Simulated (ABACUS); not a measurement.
# ZnS (F-43m) in ABACUS: further runs, part 2 of 2

ABACUS 3.10.1.

## Step 3: Band structure, LDA-PW92

INPUT

```
INPUT_PARAMETERS
suffix              ZnS
calculation         nscf
basis_type          pw
pseudo_dir          ./
symmetry            -1
dft_functional      LDA_X+LDA_C_PW
ecutwfc             40.0
pseudo_rcut         10
nspin               1
nbands              23
ks_solver           dav
smearing_method     fd
smearing_sigma      0.00367493
scf_thr             1e-08
scf_nmax            100
mixing_type         broyden
mixing_beta         0.7
ecutrho             320.0
init_chg            file
pw_diag_thr         1e-07
out_band            1
kpar                4
```

STRU

```
ATOMIC_SPECIES
Zn 65.3800 zn_lda_v1.uspp.F.UPF
S 32.0600 s_lda_v1.4.uspp.F.UPF

LATTICE_CONSTANT
1.8897261246

LATTICE_VECTORS
0.0000000000 2.7020000000 2.7020000000
2.7020000000 0.0000000000 2.7020000000
2.7020000000 2.7020000000 0.0000000000

ATOMIC_POSITIONS
Direct

Zn
0.0
1
0.7500000000 0.7500000000 0.7500000000 1 1 1

S
0.0
1
0.0000000000 0.0000000000 0.0000000000 1 1 1
```

KPT

```
K_POINTS
12
Line
0.00000000 0.00000000 0.00000000 10 // G
0.50000000 0.00000000 0.50000000 10 // X
0.50000000 0.25000000 0.75000000 10 // W
0.37500000 0.37500000 0.75000000 10 // K
0.00000000 0.00000000 0.00000000 10 // G
0.50000000 0.50000000 0.50000000 10 // L
0.62500000 0.25000000 0.62500000 10 // U
0.50000000 0.25000000 0.75000000 10 // W
0.50000000 0.50000000 0.50000000 10 // L
0.37500000 0.37500000 0.75000000 1 // K
0.62500000 0.25000000 0.62500000 10 // U
0.50000000 0.00000000 0.50000000 1 // X
```

Potentials or basis: GBRV ultrasoft 1.5 LDA, plane waves.

Started as:

```
> OMP_NUM_THREADS=1 mpirun -np 4 abacus > log
```

running log:

```text
ABACUS v3.10.1

               Atomic-orbital Based Ab-initio Computation at UStc

 ------------------------------------------------------------------------------------

 READING GENERAL INFORMATION
                           global_out_dir = OUT.ZnS/
                           global_in_card = INPUT
                               pseudo_dir = ./
                              orbital_dir =
                                    DSIZE = 4
                                    GSIZE = 1

 READING UNITCELL INFORMATION
                                    ntype = 2
                  lattice constant (Bohr) = 1.88973
              lattice constant (Angstrom) = 1

 READING ATOM TYPE 1
                               atom label = Zn
                      L=0, number of zeta = 1
                      L=1, number of zeta = 1
                      L=2, number of zeta = 1
             number of atom for this type = 1

 READING ATOM TYPE 2
                               atom label = S
                      L=0, number of zeta = 1
                      L=1, number of zeta = 1
                      L=2, number of zeta = 1
             number of atom for this type = 1

                        TOTAL ATOM NUMBER = 2
DIRECT COORDINATES
    atom                   x                   y                   z     mag                  vx                  vy                  vz
taud_Zn1            0.7500000000        0.7500000000        0.7500000000  0.0000        0.0000000000        0.0000000000        0.0000000000
taud_S1            0.0000000000        0.0000000000        0.0000000000  0.0000        0.0000000000        0.0000000000        0.0000000000

                          Volume (Bohr^3) = 266.246
                             Volume (A^3) = 39.4535

 Lattice vectors: (Cartesian coordinate: in unit of a_0)
                   +0              +2.702              +2.702
               +2.702                  +0              +2.702
               +2.702              +2.702                  +0
 Reciprocal vectors: (Cartesian coordinate: in unit of 2 pi/a_0)
            -0.185048           +0.185048           +0.185048
            +0.185048           -0.185048           +0.185048
            +0.185048           +0.185048           -0.185048
 The esolver type has been set to : ksdft_pw

                PAO radial cut off (Bohr) = 10

 Read in pseudopotential file is zn_lda_v1.uspp.F.UPF
                     pseudopotential type = US
          exchange-correlation functional = PZ
                 nonlocal core correction = 0
                        valence electrons = 20
                                     lmax = 2
                           number of zeta = 5
                     number of projectors = 6
                           L of projector = 0
                           L of projector = 0
                           L of projector = 1
                           L of projector = 1
                           L of projector = 2
                           L of projector = 2
 XC functional updated to : LDA_X+LDA_C_PW
          exchange-correlation functional = LDA_X+LDA_C_PW
                PAO radial cut off (Bohr) = 10

 Read in pseudopotential file is s_lda_v1.4.uspp.F.UPF
                     pseudopotential type = US
          exchange-correlation functional = PZ
                 nonlocal core correction = 1
                        valence electrons = 6
                                     lmax = 2
                           number of zeta = 2
                     number of projectors = 6
                           L of projector = 0
                           L of projector = 0
                           L of projector = 1
                           L of projector = 1
                           L of projector = 2
                           L of projector = 2
 XC functional updated to : LDA_X+LDA_C_PW
          exchange-correlation functional = LDA_X+LDA_C_PW
     initial pseudo atomic orbital number = 17

 SETUP THE ELECTRONS NUMBER
            electron number of element Zn = 20
      total electron number of element Zn = 20
             electron number of element S = 6
       total electron number of element S = 6
            AUTOSET number of electrons:  = 26
                           occupied bands = 13
                                   NBANDS = 23
                                   NLOCAL = 18

%%%%%%%%%%%%%%%%%%%%%%%%%%%%%%%%%%%%%%%%%%%%%%%%%%%%%%%%%%%%%%%%%%%%%%%%%%%%%%%%%%%%%%%%%%%%%%%%%%%%%%%%%%
[... 38 lines left out ...]
        1           1159          25821
                            number of |g| = 285
                                  max |g| = 28.9009
                                  min |g| = 0

----------- Double Check Mixing Parameters Begin ------------
mixing_type: broyden
mixing_beta: 0.7
mixing_gg0: 1
mixing_gg0_min: 0.1
mixing_ndim: 8
----------- Double Check Mixing Parameters End ------------

 SETUP K-POINTS
                                    nspin = 1
                                   nkstot = 102
K-POINTS DIRECT COORDINATES
 KPOINTS    DIRECT_X    DIRECT_Y    DIRECT_Z  WEIGHT
       1  0.00000000  0.00000000  0.00000000  1.0000
       2  0.05000000  0.00000000  0.05000000  1.0000
       3  0.10000000  0.00000000  0.10000000  1.0000
       4  0.15000000  0.00000000  0.15000000  1.0000
       5  0.20000000  0.00000000  0.20000000  1.0000
       6  0.25000000  0.00000000  0.25000000  1.0000
[... 22 lines left out ...]
      29  0.40000000  0.35000000  0.75000000  1.0000
      30  0.38750000  0.36250000  0.75000000  1.0000
[... 72 further k points ...]

           k-point number in this process = 26
       minimum distributed K point number = 25

[... K-POINTS CARTESIAN COORDINATES: 26 rows ...]

[... K-POINTS DIRECT COORDINATES: 26 rows ...]

 SETUP PLANE WAVES FOR WAVE FUNCTIONS
     energy cutoff for wavefunc (unit:Ry) = 40
              fft grid for wave functions = [ 30, 30, 30 ]
                    number of plane waves = 1471
                         number of sticks = 169

 PARALLEL PW FOR WAVE FUNCTIONS
     PROC   COLUMNS(POT)             PW
        1            169           1471
 --------------- sum -------------------
        1            169           1471

 SETUP NONLOCAL PSEUDOPOTENTIALS IN PLANE WAVE BASIS
 Zn non-local projectors:
 projector 1 L=0
 projector 2 L=0
 projector 3 L=1
 projector 4 L=1
 projector 5 L=2
 projector 6 L=2
 S non-local projectors:
 projector 1 L=0
 projector 2 L=0
 projector 3 L=1
 projector 4 L=1
 projector 5 L=2
 projector 6 L=2
      TOTAL NUMBER OF NONLOCAL PROJECTORS = 36

 Init Non-Local PseudoPotential table :
 Init Non-Local-Pseudopotential done.

                                     npwx = 1154

 Make real space PAO into reciprocal space.
       max mesh points in Pseudopotential = 763
     dq(describe PAO in reciprocal space) = 0.01
                                    max q = 763

 number of pseudo atomic orbitals for Zn is 5
WARNING: norm of atomic wavefunction # 4 of atomic type Zn is 0.999973, renormalized
WARNING: norm of atomic wavefunction # 5 of atomic type Zn is 0.993122, renormalized

 number of pseudo atomic orbitals for S is 2
WARNING: norm of atomic wavefunction # 2 of atomic type S is 0.999996, renormalized

 -------------------------------------------
 NONSELF-CONSISTENT
 -------------------------------------------
                                 init_chg = file
 try to read charge from file
 Read in the charge density: OUT.ZnS//ZnS-CHARGE-DENSITY.restart

 PW ALGORITHM --------------- ION=   1  ELEC=   1--------------------------------
 k(1/102) Iter steps (avg)=11 threshold=1e-07
 k(2/102) Iter steps (avg)=10 threshold=1e-07
 k(3/102) Iter steps (avg)=10 threshold=1e-07
 k(4/102) Iter steps (avg)=11 threshold=1e-07
 k(5/102) Iter steps (avg)=12 threshold=1e-07
 k(6/102) Iter steps (avg)=15 threshold=1e-07
 k(7/102) Iter steps (avg)=16 threshold=1e-07
 k(8/102) Iter steps (avg)=16 threshold=1e-07
 k(9/102) Iter steps (avg)=15 threshold=1e-07
 k(10/102) Iter steps (avg)=17 threshold=1e-07
[... 6 lines left out ...]
 k(17/102) Iter steps (avg)=17 threshold=1e-07
 k(18/102) Iter steps (avg)=18 threshold=1e-07
 k(19/102) Iter steps (avg)=16 threshold=1e-07
 k(20/102) Iter steps (avg)=25 threshold=1e-07
 k(21/102) Iter steps (avg)=25 threshold=1e-07
 k(22/102) Iter steps (avg)=20 threshold=1e-07
 k(23/102) Iter steps (avg)=20 threshold=1e-07
 k(24/102) Iter steps (avg)=19 threshold=1e-07
 k(25/102) Iter steps (avg)=16 threshold=1e-07
 k(26/102) Iter steps (avg)=18 threshold=1e-07
[... levels at 26 k points of this process ...]

 Density error is 0.00000000000
                          Error Threshold = 1.00000000000e-07
----------------------------------------------------------
     Energy           Rydberg                 eV
----------------------------------------------------------
 E_KohnSham     -485.4825017568      -6605.3283031881
 E_KS(sigma->0) -485.4825017568      -6605.3283031874
 E_Harris       -485.4825017568      -6605.3283031881
 E_band         -48.0463490605       -653.7041153194
 E_one_elec     -454.7191076906      -6186.7708540678
 E_Hartree      233.8174039078       3181.2489847133
 E_xc           -49.9854851695       -680.0874155999
 E_Ewald        -214.5953128044      -2919.7190182322
 E_entropy(-TS) -0.0000000001        -0.0000000015
 E_descf        0.0000000000         0.0000000000
 E_exx          0.0000000000         0.0000000000
 E_Fermi        0.5467879246         7.4394313716
----------------------------------------------------------

 charge density convergence is achieved
 final etot is -6605.3283032 eV
 EFERMI = 7.4394313716 eV

 STATE ENERGY(eV) AND OCCUPATIONS    NSPIN == 1
 1/26 kpoint (Cartesian) = 0.0000 0.0000 0.0000 (1139 pws)
       1       -117.668      0.0196078
       2       -72.3015      0.0196078
       3       -72.3015      0.0196078
       4       -72.3015      0.0196078
       5       -6.65456      0.0196078
       6    -0.00563739      0.0196078
[... 140 lines left out ...]
      22        23.0185        0.00000
      23        23.0185        0.00000

[... levels at 20 further k points ...]

 --------------------------------------------
 !FINAL_ETOT_IS -6605.328303188146 eV
 --------------------------------------------

 Output bands in file: OUT.ZnS/BANDS_1.dat
```

Hardware: 4 MPI ranks of AMD EPYC 9R45 (Zen 5), shared host.

What came out:

```
Band gap along the path : 1.85 eV, direct
```

Levels at the corners of the path, in eV from the Fermi level:
| point | band 11 | band 12 | band 13 | band 14 | band 15 | band 16 |
| --- | --- | --- | --- | --- | --- | --- |
| Γ | -0.93 | -0.93 | -0.93 | 0.92 | 5.28 | 5.28 |
| X | -5.60 | -3.19 | -3.19 | 2.25 | 2.95 | 9.75 |
| W | -5.62 | -3.74 | -3.71 | 4.59 | 4.95 | 6.72 |
| K | -5.65 | -4.11 | -2.77 | 2.99 | 4.86 | 8.20 |
| Γ | -0.93 | -0.93 | -0.93 | 0.92 | 5.28 | 5.28 |
| L | -6.32 | -1.81 | -1.81 | 2.15 | 5.82 | 5.82 |
| U | -5.65 | -4.11 | -2.77 | 2.99 | 4.86 | 8.20 |
| W | -5.62 | -3.74 | -3.71 | 4.59 | 4.95 | 6.72 |
| L | -6.32 | -1.81 | -1.81 | 2.15 | 5.82 | 5.82 |
| K | -5.65 | -4.11 | -2.77 | 2.99 | 4.86 | 8.20 |
| U | -5.65 | -4.11 | -2.77 | 2.99 | 4.86 | 8.20 |
| X | -5.60 | -3.19 | -3.19 | 2.25 | 2.95 | 9.75 |

Caveat: the density is read from an earlier self-consistent run, whose mesh may be coarse.

## Step 4: How close it comes

Step 2. A measured gap of ZnS is 3.85 eV (direct; 19 K; quoted in “Electronic, vibrational, and thermodynamic properties of ZnS (zincblende and rocksalt structure)”, 2009, arxiv:0911.5022); the calculated 1.98 eV misses it by -1.87 eV. The value is that of PBEsol, without temperature or zero-point motion. Semilocal functionals fall short of measured gaps as a rule.

Step 3. Measured gap of ZnS: 3.85 eV (direct; 19 K; quoted in “Electronic, vibrational, and thermodynamic properties of ZnS (zincblende and rocksalt structure)”, 2009, arxiv:0911.5022). This calculation gives 1.85 eV (-2.00 eV). So large a miss can be the level of theory's own, or it may mean another phase, state or a wrong row. The value is that of LDA-PW92, without temperature or zero-point motion. Semilocal functionals fall short of measured gaps as a rule.
